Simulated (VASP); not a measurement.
# WS2 (Tungstenite) (P6_3/mmc) in VASP: further runs, part 2 of 2

VASP 6.6.1. Earlier steps stand in the parts before.

**5. Relaxation of cell and atoms, PBE+D3(BJ)**

This run uses another cell than the first one, of 18.24 Å³/atom, 1.046 times its volume.

Input file INCAR:

```
  PREC = Accurate
  ENCUT = 600
  EDIFF = 1E-6
  ISMEAR = 0
  SIGMA = 0.03
  LREAL = F
  LASPH = T
  NELM = 80
  ALGO = Normal
  ISIF = 3
  LWAVE = F
  LCHARG = F
  GGA = PE
  IVDW = 12
  IBRION = 2
  NSW = 90
  EDIFFG = -0.01
  KPAR = 4
```

Input file KPOINTS:

```
Automatic mesh
0
Gamma
  12 12 3
```

Input file POSCAR:

```
WS2
1.0
    3.1800000000      0.0000000000      0.0000000000
   -1.5900000000      2.7539607840      0.0000000000
    0.0000000000      0.0000000000     12.5000000000
W S
2 4
Direct
    0.3333333333      0.6666666667      0.2500000000
    0.6666666667      0.3333333333      0.7500000000
    0.3333333333      0.6666666667      0.6250000000
    0.6666666667      0.3333333333      0.1250000000
    0.3333333333      0.6666666667      0.8750000000
    0.6666666667      0.3333333333      0.3750000000
```

Potentials or basis: VASP PAW PBE potentials, release 64 (W_sv, S).

Started as:

```sh
> cat potpaw_PBE.64/W_sv/POTCAR potpaw_PBE.64/S/POTCAR > POTCAR
> mpirun -np 4 vasp_std > vasp.out
```

OUTCAR:

```text
PREC = Accurate
   ENCUT = 600
   EDIFF = 1E-6
   ISMEAR = 0
   LREAL = F
   LASPH = T
   NELM = 80
   ISIF = 3
   GGA = PE
   IVDW = 12
   IBRION = 2
   NSW = 90
   EDIFFG = -0.01
 IVDW          = 12

 ion  position               nearest neighbor table
   1  0.333  0.667  0.250-   4 2.41   6 2.41   4 2.41   6 2.41   4 2.41   6 2.41
   2  0.667  0.333  0.750-   3 2.41   5 2.41   3 2.41   5 2.41   3 2.41   5 2.41
   3  0.333  0.667  0.625-   2 2.41   2 2.41   2 2.41
   4  0.667  0.333  0.125-   1 2.41   1 2.41   1 2.41
   5  0.333  0.667  0.875-   2 2.41   2 2.41   2 2.41
   6  0.667  0.333  0.375-   1 2.41   1 2.41   1 2.41

  LATTYP: Found a hexagonal cell.
 ALAT       =     3.1800000000
 C/A-ratio  =     3.9308176101

  Lattice vectors:

 A1 = (   3.1800000000,   0.0000000000,   0.0000000000)
 A2 = (  -1.5900000000,   2.7539607840,   0.0000000000)
 A3 = (   0.0000000000,   0.0000000000,  12.5000000000)

Analysis of symmetry for initial positions (statically):
=====================================================================
 Subroutine PRICEL returns:
 Original cell was already a primitive cell.

 Routine SETGRP: Setting up the symmetry group for a
 hexagonal supercell.

 Subroutine GETGRP returns: Found 24 space group operations
 (whereof 12 operations were pure point group operations)
 out of a pool of 24 trial point group operations.

The static configuration has the point symmetry D_3d.
 The point group associated with its full space group is D_6h.

Analysis of symmetry for dynamics (positions and initial velocities):
=====================================================================
 Subroutine PRICEL returns:
 Original cell was already a primitive cell.

 Routine SETGRP: Setting up the symmetry group for a
 hexagonal supercell.

 Subroutine GETGRP returns: Found 24 space group operations
 (whereof 12 operations were pure point group operations)
 out of a pool of 24 trial point group operations.

[... 125 lines left out ...]
   EFERMI_NEDOS =   21; number of points for ismear=-14 and -15
   IALGO  =     38    algorithm
   IMIX   =      4    mixing-type and parameters
     AMIX     =   0.40;   BMIX     =  1.00
     AMIX_MAG =   1.60;   BMIX_MAG =  1.00
  volume/ion in A,a.u.               =      18.24       123.12
  Fermi-wavevector in a.u.,A,eV,Ry     =   1.277353  2.413847 22.199688  1.631631
  Thomas-Fermi vector in A             =   2.409958
   LORBIT       =      0    0 simple, 1 ext, 2 COOP (PROOUT), +10 PAW based schemes
   GGA     = PE    functional components
   LHFCALC =     F    Hartree Fock is set to
   AEXX    =    0.0000 exact exchange contribution
   IVDW    =    12    specifies the selected vdW correction
   LEPSILON=     F    determine dielectric tensor
   LRPA    =     F    only Hartree local field effects (RPA)
 conjugate gradient relaxation of ions
 non-spin polarized calculation
 Gauss-broadening in eV      SIGMA  =   0.03
  energy-cutoff  :      600.00
  volume of cell :      109.47
 maximum number of plane-waves:      3677
 NGX is ok and might be reduce to    28
   NGX = 13   NGY = 13   NGZ = 49

--------------------------------------- Ionic step        1  -------------------------------------------

 number of electron      51.9999998 magnetization

 Free energy of the ion-electron system (eV)
  ---------------------------------------------------
  ext. energy  EPLUGINS =         0.00000000
  ---------------------------------------------------
  free energy    TOTEN  =       -47.28280794 eV

  energy without entropy =      -47.28280794  energy(sigma->0) =      -47.28280794

------------------------ aborting loop because EDIFF is reached ----------------------------------------

 Edisp (eV)   -2.48643

 E8    (eV) :    -1.0443
[... 117 lines left out ...]
  FREE ENERGIE OF THE ION-ELECTRON SYSTEM (eV)
  ---------------------------------------------------
  free  energy   TOTEN  =       -49.7811040348 eV

  energy  without entropy=      -49.7811040348  energy(sigma->0) =      -49.78110403

[... ionic steps 4 to 9 ...]

--------------------------------------- Ionic step       10  -------------------------------------------

 number of electron      51.9999999 magnetization

------------------------ aborting loop because EDIFF is reached ----------------------------------------
[... 83 lines left out ...]
--------------------------------------- Ionic step       12  -------------------------------------------

 number of electron      51.9999999 magnetization

 Free energy of the ion-electron system (eV)
  ---------------------------------------------------
  ext. energy  EPLUGINS =         0.00000000
  ---------------------------------------------------
  free energy    TOTEN  =       -47.19329188 eV

  energy without entropy =      -47.19329188  energy(sigma->0) =      -47.19329188

 E-fermi :   7.9139     XC(G=0): -11.0746

 val. band max:        7.7235542020   @ k =   0.0000   0.0000   0.0000
 cond. band min:       8.6304761601   @ k =   0.1667   0.1667   0.0000
 fundamental gap:      0.9069219581
 Fermi energy:         7.9138517188

 k-point     1 :       0.0000    0.0000    0.0000
  band No.  band energies     occupation
      1     -66.9289      2.00000
      2     -66.9289      2.00000
      3     -31.1856      2.00000
      4     -31.1855      2.00000
      5     -31.0086      2.00000
      6     -31.0086      2.00000
[... 805 lines left out ...]
     30       9.8760      0.00000
     31      10.7529      0.00000

 [... further k-points ...]

------------------------ aborting loop because EDIFF is reached ----------------------------------------

 Edisp (eV)   -2.60890

 E8    (eV) :    -1.0964
[... 29 lines left out ...]
  FREE ENERGIE OF THE ION-ELECTRON SYSTEM (eV)
  ---------------------------------------------------
  free  energy   TOTEN  =       -49.8021943256 eV

  energy  without entropy=      -49.8021943256  energy(sigma->0) =      -49.80219433

 reached required accuracy - stopping structural energy minimisation
```

OSZICAR:

```text
N       E                     dE             d eps       ncg     rms          rms(c)
DAV:   1     0.554214890825E+03    0.55421E+03   -0.31060E+04  2548   0.185E+03
[... 113 lines left out ...]
DAV:   1    -0.471932698741E+02   -0.11603E-02   -0.45742E-02  2489   0.104E+00    0.194E-01
DAV:   2    -0.471933399873E+02   -0.70113E-04   -0.25784E-03  2822   0.239E-01    0.842E-02
DAV:   3    -0.471933016582E+02    0.38329E-04   -0.13126E-04  2835   0.713E-02    0.682E-02
DAV:   4    -0.471932937203E+02    0.79380E-05   -0.46464E-05  3022   0.352E-02    0.287E-02
DAV:   5    -0.471932931425E+02    0.57774E-06   -0.22989E-05  2959   0.278E-02    0.828E-03
DAV:   6    -0.471932918029E+02    0.13397E-05   -0.36290E-06  2116   0.122E-02    0.300E-03
DAV:   7    -0.471932918766E+02   -0.73755E-07   -0.20707E-07  1381   0.289E-03
  12 F= -.49802194E+02 E0= -.49802194E+02  d E =-.547479E-04
```

CONTCAR:

```text
WS2
   1.00000000000000
     3.1550967611630063    0.0000000000000000    0.0000000000000000
    -1.5775483805815032    2.7323939465314759    0.0000000000000000
    -0.0000000000000000    0.0000000000000000   12.1413677779266127
  W               S
     2     4
Direct
     0.3333333332999970    0.6666666667000030    0.2500000000000000
     0.6666666667000030    0.3333333332999970    0.7500000000000000
     0.3333333332999970    0.6666666667000030    0.6203170825126318
     0.6666666667000030    0.3333333332999970    0.1203170825126319
     0.3333333332999970    0.6666666667000030    0.8796829174873682
     0.6666666667000030    0.3333333332999970    0.3796829174873682

  0.00000000E+00  0.00000000E+00  0.00000000E+00
  0.00000000E+00  0.00000000E+00  0.00000000E+00
  0.00000000E+00  0.00000000E+00  0.00000000E+00
  0.00000000E+00  0.00000000E+00  0.00000000E+00
  0.00000000E+00  0.00000000E+00  0.00000000E+00
  0.00000000E+00  0.00000000E+00  0.00000000E+00
```

Wall time 3.8 min (4 MPI ranks of AMD EPYC 9R45 (Zen 5), shared host); peak memory 0.35 GiB.

What came out:

```
Free energy                            : -49.8022 eV
Relaxed volume                         : 17.45 Å³/atom
Relaxed cell                           : a = 3.155 Å, b = 3.155 Å, c = 12.141 Å, α = 90.00°, β = 90.00°, γ = 120.00°
Space group after relaxing (to 0.05 Å) : P6_3/mmc (No. 194)
Energy gained by relaxing              : 5.5 meV/atom
Ionic steps                            : 12
Pressure after relaxing                : -0.1 GPa
Band gap on the k mesh                 : 0.91 eV, indirect (least direct gap 1.83 eV)
Dispersion energy per atom             : -0.435 eV
```

The path:
| step | energy change (eV) | largest force (eV/Å) | pressure (GPa) | volume (Å³) |
| --- | --- | --- | --- | --- |
| 1 | 0.0000 | 0.1376 | -1.52 | 109.47 |
| 2 | -0.0075 | 0.3287 | 1.82 | 106.74 |
| 3 | -0.0119 | 0.2556 | 0.51 | 107.76 |
| 4 | -0.0146 | 0.0716 | -0.68 | 107.53 |
| 5 | -0.0164 | 0.0531 | -0.22 | 107.62 |
| 6 | -0.0201 | 0.0478 | -0.21 | 107.24 |
| 7 | -0.0288 | 0.0341 | -0.15 | 106.08 |
| 8 | -0.0309 | 0.0028 | 0.17 | 103.77 |
| 9 | -0.0329 | 0.0242 | 0.02 | 104.82 |
| 10 | -0.0329 | 0.0218 | 0.03 | 104.68 |
| 11 | -0.0325 | 0.0731 | -0.38 | 104.65 |
| 12 | -0.0330 | 0.0017 | -0.07 | 104.67 |

Final structure:
```yaml
crystal:
  lattice:
    - [3.15510, 0.00000, 0.00000]
    - [-1.57755, 2.73239, 0.00000]
    - [0.00000, 0.00000, 12.14137]
  atoms:
    - { symbol: W, position: [0.33333, 0.66667, 0.25000] }
    - { symbol: W, position: [0.66667, 0.33333, 0.75000] }
    - { symbol: S, position: [0.33333, 0.66667, 0.62032] }
    - { symbol: S, position: [0.66667, 0.33333, 0.12032] }
    - { symbol: S, position: [0.33333, 0.66667, 0.87968] }
    - { symbol: S, position: [0.66667, 0.33333, 0.37968] }
```

Levels at points of the mesh, in eV from the valence-band top:
```tsv
k point	band 23	band 24	band 25	band 26	band 27	band 28	band 29	band 30
(0.00, 0.00, 0.00)	-2.21	-1.42	-1.28	0.00	2.26	2.26	2.27	2.27
(0.50, 0.00, 0.00)	-2.03	-1.78	-1.78	-1.56	2.28	2.33	2.54	2.88
```

Caveat: spin-orbit coupling is left out, which moves the levels of the heavy elements; an odd mesh through Γ misses points on the zone boundary, where band edges often lie. As with any semilocal functional, this PBE gap is likely too small.

**6. Relaxation of cell and atoms, PBE+D3(BJ)**

Edit INCAR of step 5 so:

```diff
@@ -2,3 +2,3 @@
   ENCUT = 600
-  EDIFF = 1E-6
+  EDIFF = 1E-7
   ISMEAR = 0
@@ -16,3 +16,3 @@
   NSW = 90
-  EDIFFG = -0.01
+  EDIFFG = -0.005
   KPAR = 4
```

KPOINTS is that of step 5.

Input file POSCAR:

```
WS2                                     
1.0
    3.1550967612      0.0000000000      0.0000000000
   -1.5775483806      2.7323939465      0.0000000000
   -0.0000000000      0.0000000000     12.1413677779
  W               S             
     2     4
Direct
     0.3333333332999970    0.6666666667000030    0.2500000000000000
     0.6666666667000030    0.3333333332999970    0.7500000000000000
     0.3333333332999970    0.6666666667000030    0.6203170825126318
     0.6666666667000030    0.3333333332999970    0.1203170825126319
     0.3333333332999970    0.6666666667000030    0.8796829174873682
     0.6666666667000030    0.3333333332999970    0.3796829174873682
```

Potentials or basis: VASP PAW PBE potentials, release 64 (W_sv, S).

Started as:

```sh
> cat potpaw_PBE.64/W_sv/POTCAR potpaw_PBE.64/S/POTCAR > POTCAR
> mpirun -np 4 vasp_std > vasp.out
```

Run time: 1.7 min. Hardware: 4 MPI ranks of AMD EPYC 9R45 (Zen 5), shared host; peak memory 0.34 GiB.

It converged, with:

- Free energy: -49.8016 eV
- Relaxed volume: 17.44 Å³/atom
- Relaxed cell: a = 3.154 Å, b = 3.154 Å, c = 12.142 Å, α = 90.00°, β = 90.00°, γ = 120.00°
- Space group after relaxing (to 0.05 Å): P6_3/mmc (No. 194)
- Energy gained by relaxing: 0.0 meV/atom
- Ionic steps: 6
- Pressure after relaxing: 0.0 GPa
- Band gap on the k mesh: 0.91 eV, indirect (least direct gap 1.83 eV)
- Dispersion energy per atom: -0.435 eV

Final structure:
```xyz
6
Lattice="3.1541 0.0000 0.0000 -1.5771 2.7315 0.0000 0.0000 0.0000 12.1423" Properties=species:S:1:pos:R:3 pbc="T T T"
W     0.0000    1.8210    3.0356
W     1.5771    0.9105    9.1067
S     0.0000    1.8210    7.5319
S     1.5771    0.9105    1.4607
S     0.0000    1.8210   10.6816
S     1.5771    0.9105    4.6104
```

Levels at points of the mesh, in eV from the valence-band top:
| k point | band 22 | band 23 | band 24 | band 25 | band 26 | band 27 | band 28 | band 29 | band 30 | band 31 |
| --- | --- | --- | --- | --- | --- | --- | --- | --- | --- | --- |
| (0.00, 0.00, 0.00) | -2.20 | -2.20 | -1.42 | -1.28 | 0.00 | 2.26 | 2.27 | 2.28 | 2.28 | 2.28 |
| (0.50, 0.00, 0.00) | -2.80 | -2.03 | -1.78 | -1.78 | -1.56 | 2.29 | 2.34 | 2.55 | 2.88 | 3.07 |

Caveat: spin-orbit coupling is left out, which moves the levels of the heavy elements; an odd mesh through Γ misses points on the zone boundary, where band edges often lie.
